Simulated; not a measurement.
Two states of FeCO₃

```
Fe C O
1.0
     2.29906    1.32737    4.78741
    -2.29906    1.32737    4.78741
     0.00000   -2.65473    4.78741
Fe C O
2 2 6
Direct
  0.00000 0.00000 0.00000
  0.50000 0.50000 0.50000
  0.25000 0.25000 0.25000
  0.75000 0.75000 0.75000
  0.52770 0.97230 0.25000
  0.25000 0.52770 0.97230
  0.97230 0.25000 0.52770
  0.47230 0.02770 0.75000
  0.75000 0.47230 0.02770
  0.02770 0.75000 0.47230
```

Level: PBE, with U_eff = 2.32 eV on atom 1 d, U_eff = 2.32 eV on atom 2 d (all-electron-ortho-atomic projectors); 420 eV; 5×5×5 Γ-centred mesh; fermi-dirac occupations (width 0.1 eV); the program, fixed geometry.

State A: Fe1 up, Fe2 down (collinear spin). State B: Fe1 up, Fe2 up (collinear spin).

Q: Compare the two self-consistent states.

A: State A is lower by 4.7 meV an atom at zero smearing.

```csv
state,free energy (meV/atom),largest moment in a small sphere (μB),net moment (μB/cell),gap on mesh (eV),pressure (GPa),largest force (eV/Å)
A,0.0,3.35,0.00,1.86,22.0,0.40
B,4.7,3.38,8.00,1.86,22.4,0.37
```

Origin: a database entry at a rescaled volume. Caveats: atoms or cell far from equilibrium; gaps of Fe, Co and Ni magnets come out low on these datasets; the state breaks the symmetry of the cell; an odd or shifted mesh can miss the band edges, so this level's true gap may be smaller.

Cost: of two timed runs behind this (inputs of 10 atoms), the shorter took 99 s of wall time and the longer 2.1 min, on 2 threads of Arm Neoverse V1. Launch command: `dft run input.yaml --threads 2 --pin off --max-ram 5120MiB --backend cpu --events-out ev --progress --plain --runs-dir out`. The hosts were shared, so the times are rough. The program was a development build.
